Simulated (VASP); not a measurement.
# AlH3 (R-3c) in VASP: a series of runs

The runs below take AlH3 through single point, with PBE.

Everything below comes from runs of VASP 6.6.1. Logs are shortened: lines on timing, memory, paths and dates and some standing lists are left out, and cuts for length are marked.

**1. Starting point**

Symmetry: R-3c, No. 167, trigonal system. The conventional cell has a = 4.263 Å, b = 4.263 Å, c = 11.339 Å, α = 90.00°, β = 90.00°, γ = 120.00°. Around Al (site symmetry -3) lie 6 H at 1.65 Å. H (site symmetry 2) has 2 Al at 1.65 Å as nearest neighbours.

**2. Single point, PBE**

Contents of INCAR:

```
PREC = Accurate
ENCUT = 520
EDIFF = 1E-6
ISMEAR = 0
SIGMA = 0.0136
LREAL = False
LASPH = True
NELM = 60
ALGO = Normal
ISIF = 2
LWAVE = False
LCHARG = False
GGA = PE
NBANDS = 16
```

Contents of KPOINTS:

```
Automatic mesh
0
Gamma
  5 5 5
```

Contents of POSCAR:

```
AlH3
1.0
    4.2625930000      0.0000000000      0.0000000000
   -2.1312960000      3.6915140000      0.0000000000
   -2.1312960000      1.2305050000      3.7795600000
Al H
2 6
Direct
    0.0000000000      0.0000000000      0.0000000000
    0.5000000000      0.5000000000      0.5000000000
    0.8800000000      0.7500000000      0.7500000000
    0.2500000000      0.3800000000      0.7500000000
    0.6200000000      0.1200000000      0.7500000000
    0.1200000000      0.2500000000      0.2500000000
    0.7500000000      0.6200000000      0.2500000000
    0.3800000000      0.8800000000      0.2500000000
```

Potentials or basis: VASP PAW PBE potentials, release 64 (Al, H).

Started as:

```bash
$ cat potpaw_PBE.64/Al/POTCAR potpaw_PBE.64/H/POTCAR > POTCAR
$ mpirun -np 1 vasp_std > vasp.out
```

OUTCAR:

```text
PREC = Accurate
   ENCUT = 520
   EDIFF = 1E-6
   ISMEAR = 0
   LREAL = False
   LASPH = True
   NELM = 60
   ISIF = 2
   GGA = PE

 ion  position               nearest neighbor table
   1  0.000  0.000  0.000-   4 1.65   7 1.65   6 1.65   3 1.65   5 1.65   8 1.65   2 3.10   2 3.10
                             2 3.10   2 3.10   2 3.10   2 3.10
   2  0.500  0.500  0.500-   4 1.65   7 1.65   5 1.65   8 1.65   3 1.65   6 1.65   1 3.10   1 3.10
                             1 3.10   1 3.10   1 3.10   1 3.10
   3  0.880  0.750  0.750-   1 1.65   2 1.65
   4  0.250  0.380  0.750-   2 1.65   1 1.65
   5  0.620  0.120  0.750-   2 1.65   1 1.65
   6  0.120  0.250  0.250-   1 1.65   2 1.65
   7  0.750  0.620  0.250-   2 1.65   1 1.65
   8  0.380  0.880  0.250-   2 1.65   1 1.65

  LATTYP: Found a trigonal (rhomboedric) cell.
 ALAT       =     4.5101706278
 COS(alpha) =     0.5533865148

  Lattice vectors:

 A1 = (   0.0000000000,  -2.4610090000,   3.7795600000)
 A2 = (   2.1312970000,   1.2305050000,   3.7795600000)
 A3 = (  -2.1312960000,   1.2305050000,   3.7795600000)

Analysis of symmetry for initial positions (statically):
=====================================================================
 Subroutine PRICEL returns:
 Original cell was already a primitive cell.

 Routine SETGRP: Setting up the symmetry group for a
 trigonal (rhombohedral) supercell.

 Subroutine GETGRP returns: Found 12 space group operations
 (whereof  6 operations were pure point group operations)
 out of a pool of 12 trial point group operations.

The static configuration has the point symmetry S_6 .
 The point group associated with its full space group is D_3d.

Analysis of symmetry for dynamics (positions and initial velocities):
=====================================================================
 Subroutine PRICEL returns:
 Original cell was already a primitive cell.

 Routine SETGRP: Setting up the symmetry group for a
 trigonal (rhombohedral) supercell.

 Subroutine GETGRP returns: Found 12 space group operations
 (whereof  6 operations were pure point group operations)
 out of a pool of 12 trial point group operations.

The dynamic configuration has the point symmetry S_6 .
 The point group associated with its full space group is D_3d.

 Subroutine INISYM returns: Found 12 space group operations
 (whereof  6 operations are pure point group operations),
 and found     1 'primitive' translations

----------------------------------------------------------------------------------------

                                     Primitive cell

  volume of cell :      59.4730

  direct lattice vectors                    reciprocal lattice vectors
     4.262593000  0.000000000  0.000000000     0.234598987  0.135445750  0.088193655
    -2.131296000  3.691514000  0.000000000     0.000000000  0.270891564 -0.088193711
    -2.131296000  1.230505000  3.779560000     0.000000000  0.000000000  0.264581062

  length of vectors
     4.262593000  4.262592902  4.510170616     0.284886568  0.284886592  0.264581062

  position of ions in fractional coordinates (direct lattice)
     0.000000000  0.000000000  0.000000000
     0.500000000  0.500000000  0.500000000
     0.880000000  0.750000000  0.750000000
     0.250000000  0.380000000  0.750000000
     0.620000000  0.120000000  0.750000000
     0.120000000  0.250000000  0.250000000
     0.750000000  0.620000000  0.250000000
     0.380000000  0.880000000  0.250000000

  ion indices of the primitive-cell ions
   primitive index   ion index
                 1           1
                 2           2
                 3           3
                 4           4
                 5           5
                 6           6
                 7           7
                 8           8

----------------------------------------------------------------------------------------

 KPOINTS: Automatic mesh

Automatic generation of k-mesh.
 Grid dimensions read from file:
 generate k-points for:    5    5    5

 Generating k-lattice:

  Cartesian coordinates                     Fractional coordinates (reciprocal lattice)
     0.046919797  0.027089150  0.017638731     0.200000000  0.000000000  0.000000000
     0.000000000  0.054178313 -0.017638742     0.000000000  0.200000000 -0.000000000
     0.000000000  0.000000000  0.052916212     0.000000000  0.000000000  0.200000000

  Length of vectors
     0.056977314  0.056977318  0.052916212

  Shift w.r.t. Gamma in fractional coordinates (k-lattice)
     0.000000000  0.000000000  0.000000000

 Subroutine IBZKPT returns following result:
 ===========================================

 Found     19 irreducible k-points:

 Following reciprocal coordinates:
            Coordinates               Weight
  0.000000  0.000000  0.000000      1.000000
  0.200000 -0.000000  0.000000      6.000000
  0.400000 -0.000000  0.000000      6.000000
  0.200000  0.200000 -0.000000      6.000000
  0.400000  0.200000  0.000000     12.000000
 -0.400000  0.200000 -0.000000     12.000000
[... 11 lines left out ...]
  0.000000  0.000000  0.400000      2.000000
  0.200000 -0.000000  0.400000      6.000000
   k-points           NKPTS =     19   k-points in BZ     NKDIM =     19   number of bands    NBANDS=     16
   number of dos      NEDOS =    301   number of ions     NIONS =      8
   total plane-waves  NPLWV =  36864
   dimension x,y,z NGX =    32 NGY =   32 NGZ =   36
   dimension x,y,z NGXF=    64 NGYF=   64 NGZF=   72
   ions per type =               2   6
   NGX,Y,Z   is equivalent  to a cutoff of  12.48, 12.48, 13.27 a.u.
   NGXF,Y,Z  is equivalent  to a cutoff of  24.96, 24.96, 26.54 a.u.
 SYSTEM =  unknown system
   PREC   = accura    normal or accurate (medium, high low for compatibility)
   ISTART =      0    job   : 0-new  1-cont  2-samecut
   ICHARG =      2    charge: 1-file 2-atom 10-const
   ISPIN  =      1    spin polarized calculation?
   LNONCOLLINEAR =      F non collinear calculations
   LSORBIT =      F    spin-orbit coupling
   LASPH  =      T    aspherical Exc in radial PAW
   ENCUT  =  520.0 eV  38.22 Ry    6.18 a.u.   7.93  7.93  8.39*2*pi/ulx,y,z
   NELM   =     60;   NELMIN=  2; NELMDL= -5     # of ELM steps
   EDIFF  = 0.1E-05   stopping-criterion for ELM
   LREAL  =      F    real-space projection
   EDIFFG = 0.1E-04   stopping-criterion for IOM
   NSW    =      0    number of steps for IOM
   IBRION =     -1    ionic relax: 0-MD 1-quasi-New 2-CG
   NFREE  =      0    steps in history (QN), initial steepest desc. (CG)
   ISIF   =      2    stress and relaxation
   ISYM   =      2    0-nonsym 1-usesym 2-fastsym
   POTIM  = 0.5000    time-step for ionic-motion
   TEBEG  =    0.0;   TEEND  =   0.0 temperature during run
   PSTRESS=    0.0 pullay stress
   NELECT =      12.0000    total number of electrons
   NUPDOWN=      -1.0000    fix difference up-down
   EMIN   =  10.00;   EMAX   =-10.00  energy-range for DOS
   EFERMI =   0.00;   METHOD = LEGACY
   ISMEAR =     0;   SIGMA  =   0.01  broadening in eV -4-tet -1-fermi 0-gaus
   EFERMI_NEDOS =   21; number of points for ismear=-14 and -15
   IALGO  =     38    algorithm
   IMIX   =      4    mixing-type and parameters
     AMIX     =   0.40;   BMIX     =  1.00
     AMIX_MAG =   1.60;   BMIX_MAG =  1.00
  volume/ion in A,a.u.               =       7.43        50.17
  Fermi-wavevector in a.u.,A,eV,Ry     =   0.960201  1.814516 12.544374  0.921985
  Thomas-Fermi vector in A             =   2.089464
   LORBIT       =      0    0 simple, 1 ext, 2 COOP (PROOUT), +10 PAW based schemes
   GGA     = PE    functional components
   LHFCALC =     F    Hartree Fock is set to
   AEXX    =    0.0000 exact exchange contribution
   IVDW    =     0    specifies the selected vdW correction
   LEPSILON=     F    determine dielectric tensor
   LRPA    =     F    only Hartree local field effects (RPA)
 non-spin polarized calculation
 Gauss-broadening in eV      SIGMA  =   0.01
  energy-cutoff  :      520.00
  volume of cell :       59.47
 maximum number of plane-waves:      1615
   NGX = 15   NGY = 15   NGZ = 17

 number of electron      11.9999999 magnetization

 Free energy of the ion-electron system (eV)
  ---------------------------------------------------
  ext. energy  EPLUGINS =         0.00000000
  ---------------------------------------------------
  free energy    TOTEN  =       -27.52004264 eV

  energy without entropy =      -27.52004264  energy(sigma->0) =      -27.52004264

 E-fermi :   1.7618     XC(G=0):  -9.2127

 val. band max:        1.6678595274   @ k =   0.4000   0.4000  -0.0000
 cond. band min:       4.8487764409   @ k =   0.0000   0.0000   0.0000
 fundamental gap:      3.1809169135
 Fermi energy:         1.7617593297

 k-point     1 :       0.0000    0.0000    0.0000
  band No.  band energies     occupation
      1      -7.6964      2.00000
      2      -0.8518      2.00000
      3      -0.0888      2.00000
      4      -0.0888      2.00000
      5       1.5613      2.00000
      6       1.5613      2.00000
[... 8 lines left out ...]
     15      14.0628      0.00000
     16      20.4598      0.00000

 k-point     2 :       0.2000   -0.0000    0.0000
  band No.  band energies     occupation
      1      -7.2661      2.00000
      2      -1.6386      2.00000
      3      -0.6459      2.00000
      4      -0.1987      2.00000
      5       1.0908      2.00000
      6       1.3128      2.00000
[... 8 lines left out ...]
     15      15.4231      0.00000
     16      17.0235      0.00000
[... 292 lines left out ...]
      5       0.6673      2.00000
      6       0.6673      2.00000
[... 8 lines left out ...]
     15      15.1719      0.00000
     16      15.1719      0.00000

 k-point    19 :       0.2000   -0.0000    0.4000
  band No.  band energies     occupation
      1      -5.3267      2.00000
      2      -4.7796      2.00000
      3      -1.5061      2.00000
      4      -0.5769      2.00000
      5       0.7115      2.00000
      6       1.3154      2.00000
[... 8 lines left out ...]
     15      14.0801      0.00000
     16      15.8151      0.00000

------------------------ aborting loop because EDIFF is reached ----------------------------------------

  FORCE on cell =-STRESS in cart. coord.  units (eV):
  Direction    XX          YY          ZZ          XY          YZ          ZX
  --------------------------------------------------------------------------------------
  -------------------------------------------------------------------------------------
  Total        4.5452122      4.5452127      4.5247076      0.0000006      0.0000004      0.0000004
  in kB      122.4461452    122.4461569    121.8937600      0.0000166      0.0000108      0.0000108
  external PRESSURE =     122.2620207 kB  Pullay stress =       0.0000000 kB

 VOLUME and BASIS-vectors are now :
 -----------------------------------------------------------------------------
  energy-cutoff  :      520.00
  volume of cell :       59.47
      direct lattice vectors                 reciprocal lattice vectors
     4.262593000  0.000000000  0.000000000     0.234598987  0.135445750  0.088193655
    -2.131296000  3.691514000  0.000000000     0.000000000  0.270891564 -0.088193711
    -2.131296000  1.230505000  3.779560000     0.000000000  0.000000000  0.264581062

 POSITION                                       TOTAL-FORCE (eV/Angst)
 -----------------------------------------------------------------------------------
      0.00000      0.00000      0.00000        -0.000000     -0.000000     -0.000000
      0.00000      2.46101      1.88978        -0.000000      0.000000     -0.000000
      0.55414      3.69151      2.83467         0.359565     -0.000000      0.000000
     -1.34272      2.32565      2.83467        -0.179782      0.311392      0.000000
      0.78858      1.36586      2.83467        -0.179782     -0.311392     -0.000000
     -0.55414      1.23050      0.94489        -0.359565      0.000000     -0.000000
      1.34272      2.59636      0.94489         0.179782     -0.311392     -0.000000
     -0.78858      3.55616      0.94489         0.179782      0.311392      0.000000
 -----------------------------------------------------------------------------------
    total drift:                                0.000000      0.000000      0.000000

  FREE ENERGIE OF THE ION-ELECTRON SYSTEM (eV)
  ---------------------------------------------------
  free  energy   TOTEN  =       -27.5200426443 eV

  energy  without entropy=      -27.5200426443  energy(sigma->0) =      -27.52004264
```

Run time: 20 s. Hardware: 1 thread of Intel Xeon Platinum 8259CL at 2.50GHz (Skylake/Cascade Lake), shared host; peak memory 0.18 GiB.

Results:

| Quantity | Value |
| --- | --- |
| Free energy | -27.5200 eV |
| Pressure | 12.2 GPa |
| Largest force | 0.360 eV/Å |
| Band gap on the k mesh | 3.18 eV, indirect (least direct gap 3.29 eV) |

Forces on the atoms (eV/Å):
```
Al   0.000  0.000  0.000
Al   0.000  0.000  0.000
H    0.360  0.000  0.000
H   -0.180  0.311  0.000
H   -0.180 -0.311  0.000
H   -0.360  0.000  0.000
H    0.180 -0.311  0.000
H    0.180  0.311  0.000
```

Caveat: an odd mesh through Γ misses points on the zone boundary, where band edges often lie.

**3. Single point, PBE**

Contents of INCAR:

```
SYSTEM = AlH3
PREC = Accurate ; ENCUT = 520
EDIFF = 1E-7 ; ISMEAR = 0
SIGMA = 0.0136 ; LREAL = .FALSE.
LASPH = .TRUE. ; NELM = 100
ALGO = Normal ; ISIF = 2
LWAVE = .FALSE. ; LCHARG = .FALSE.
GGA = PE ; NBANDS = 16
```

Contents of KPOINTS:

```
Automatic mesh
0
G
  5 5 5
  0 0 0
```

POSCAR is that of step 2.

Potentials or basis: VASP PAW PBE potentials, release 64 (Al, H).

Started as:

```bash
$ cat potpaw_PBE.64/Al/POTCAR potpaw_PBE.64/H/POTCAR > POTCAR
$ mpirun -np 1 vasp_std > vasp.out
```

OUTCAR:

```text
SYSTEM = AlH3
   PREC = Accurate
   ENCUT = 520
   EDIFF = 1E-7
   ISMEAR = 0
   LREAL = .FALSE.
   LASPH = .TRUE.
   NELM = 100
   ISIF = 2
   GGA = PE

 ion  position               nearest neighbor table
   1  0.000  0.000  0.000-   4 1.65   7 1.65   6 1.65   3 1.65   5 1.65   8 1.65   2 3.10   2 3.10
                             2 3.10   2 3.10   2 3.10   2 3.10
   2  0.500  0.500  0.500-   4 1.65   7 1.65   5 1.65   8 1.65   3 1.65   6 1.65   1 3.10   1 3.10
                             1 3.10   1 3.10   1 3.10   1 3.10
   3  0.880  0.750  0.750-   1 1.65   2 1.65
   4  0.250  0.380  0.750-   2 1.65   1 1.65
   5  0.620  0.120  0.750-   2 1.65   1 1.65
[... 572 lines left out ...]
  in kB      122.4435936    122.4436053    121.8928167      0.0000166      0.0000108      0.0000108
  external PRESSURE =     122.2600052 kB  Pullay stress =       0.0000000 kB

 VOLUME and BASIS-vectors are now :
 -----------------------------------------------------------------------------
  energy-cutoff  :      520.00
  volume of cell :       59.47
      direct lattice vectors                 reciprocal lattice vectors
     4.262593000  0.000000000  0.000000000     0.234598987  0.135445750  0.088193655
    -2.131296000  3.691514000  0.000000000     0.000000000  0.270891564 -0.088193711
    -2.131296000  1.230505000  3.779560000     0.000000000  0.000000000  0.264581062

 POSITION                                       TOTAL-FORCE (eV/Angst)
 -----------------------------------------------------------------------------------
      0.00000      0.00000      0.00000         0.000000      0.000000      0.000000
      0.00000      2.46101      1.88978         0.000000     -0.000000      0.000000
      0.55414      3.69151      2.83467         0.359608     -0.000000     -0.000000
     -1.34272      2.32565      2.83467        -0.179804      0.311430     -0.000000
      0.78858      1.36586      2.83467        -0.179804     -0.311430     -0.000000
     -0.55414      1.23050      0.94489        -0.359608     -0.000000     -0.000000
      1.34272      2.59636      0.94489         0.179804     -0.311430      0.000000
     -0.78858      3.55616      0.94489         0.179804      0.311430     -0.000000
 -----------------------------------------------------------------------------------
    total drift:                                0.000000      0.000000      0.000000

  FREE ENERGIE OF THE ION-ELECTRON SYSTEM (eV)
  ---------------------------------------------------
  free  energy   TOTEN  =       -27.5200428807 eV

  energy  without entropy=      -27.5200428807  energy(sigma->0) =      -27.52004288
```

OSZICAR:

```text
N       E                     dE             d eps       ncg     rms          rms(c)
DAV:   1     0.204002579448E+01    0.20400E+01   -0.45112E+03   608   0.588E+02
DAV:   2    -0.275216302707E+02   -0.29562E+02   -0.27366E+02   808   0.985E+01
DAV:   3    -0.289289415002E+02   -0.14073E+01   -0.14034E+01   752   0.199E+01
DAV:   4    -0.289411302966E+02   -0.12189E-01   -0.12188E-01   824   0.214E+00
DAV:   5    -0.289414102838E+02   -0.27999E-03   -0.27999E-03   808   0.337E-01    0.872E+00
DAV:   6    -0.279297290845E+02    0.10117E+01   -0.38303E-01   776   0.307E+00    0.473E+00
DAV:   7    -0.275122378087E+02    0.41749E+00   -0.73457E-01   744   0.451E+00    0.585E-01
DAV:   8    -0.275193067417E+02   -0.70689E-02   -0.18982E-02   744   0.797E-01    0.226E-01
DAV:   9    -0.275199399045E+02   -0.63316E-03   -0.97163E-04   856   0.181E-01    0.109E-01
DAV:  10    -0.275200403934E+02   -0.10049E-03   -0.32388E-04   736   0.917E-02    0.221E-02
DAV:  11    -0.275200422077E+02   -0.18143E-05   -0.14879E-05   784   0.212E-02    0.861E-03
DAV:  12    -0.275200426443E+02   -0.43658E-06   -0.17352E-06   752   0.712E-03    0.138E-03
DAV:  13    -0.275200428666E+02   -0.22223E-06   -0.19533E-07   824   0.235E-03    0.691E-04
DAV:  14    -0.275200428807E+02   -0.14152E-07   -0.12345E-08   464   0.703E-04
   1 F= -.27520043E+02 E0= -.27520043E+02  d E =-.678849E-24
```

stdout:

```text
POSCAR found type information on POSCAR AlH
 POSCAR found :  2 types and       8 ions
 scaLAPACK will be used
 LDA part: xc-table for (Slater+PW92), standard interpolation
 POSCAR, INCAR and KPOINTS ok, starting setup
 FFT: planning ... GRIDC
 FFT: planning ... GRID_SOFT
 FFT: planning ... GRID
 WAVECAR not read
 entering main loop
```

It took 22 s on 1 thread of Intel Xeon Platinum 8259CL at 2.50GHz (Skylake/Cascade Lake), shared host; peak memory 0.18 GiB.

What came out:

* Free energy: -27.5200 eV
* Pressure: 12.2 GPa
* Largest force: 0.360 eV/Å
* Band gap on the k mesh: 3.18 eV, indirect (least direct gap 3.29 eV)

Forces on the atoms (eV/Å):
```
Al   0.000  0.000  0.000
Al   0.000  0.000  0.000
H    0.360  0.000  0.000
H   -0.180  0.311  0.000
H   -0.180 -0.311  0.000
H   -0.360  0.000  0.000
H    0.180 -0.311  0.000
H    0.180  0.311  0.000
```

Levels at points of the mesh, in eV from the valence-band top:
```
           k point  band 3  band 4  band 5  band 6  band 7  band 8  band 9  band 10
(0.00, 0.00, 0.00)   -1.76   -1.76   -0.11   -0.11    3.18    6.07    6.52     6.52
```

Caveat: an odd mesh through Γ misses points on the zone boundary, where band edges often lie.

**4. Single point, PBE**

Contents of INCAR:

```
PREC     = Accurate       # precision mode
ENCUT    = 520            # plane-wave cutoff, eV
EDIFF    = 1E-6           # SCF threshold, eV
ISMEAR   = 0              # smearing method
SIGMA    = 0.0136         # smearing width, eV
LREAL    = False          # projectors in reciprocal space
LASPH    = True           # aspherical terms in the spheres
NELM     = 60             # most SCF steps
ALGO     = Normal         # electronic algorithm
ISIF     = 2              # what is computed and relaxed
LWAVE    = False          # write WAVECAR
LCHARG   = False          # write CHGCAR
GGA      = PE             # functional
NBANDS   = 16             # bands
```

Contents of KPOINTS:

```
Automatic mesh
0
Gamma
  5 5 5
  0.5 0.5 0.5
```

POSCAR is that of step 3.

Started as:

```bash
$ cat potpaw_PBE.64/Al/POTCAR potpaw_PBE.64/H/POTCAR > POTCAR
$ mpirun -np 1 vasp_std > vasp.out
```

Wall time 46 s (1 thread of Intel Xeon Platinum 8259CL at 2.50GHz (Skylake/Cascade Lake), shared host); peak memory 0.19 GiB.

It converged, with:

```
Free energy            : -27.5203 eV
Pressure               : 12.2 GPa
Largest force          : 0.360 eV/Å
Band gap on the k mesh : 3.46 eV, indirect (least direct gap 3.59 eV)
```

Forces on the atoms (eV/Å):
```
Al   0.000  0.000  0.000
Al   0.000  0.000  0.000
H    0.360  0.000  0.000
H   -0.180  0.311  0.000
H   -0.180 -0.311  0.000
H   -0.360  0.000  0.000
H    0.180 -0.311  0.000
H    0.180  0.311  0.000
```

Levels at points of the mesh, in eV from the valence-band top:
| k point | band 4 | band 5 | band 6 | band 7 | band 8 | band 9 |
| --- | --- | --- | --- | --- | --- | --- |
| (0.50, 0.50, 0.50) | -1.77 | -1.39 | -1.39 | 4.48 | 4.48 | 8.15 |
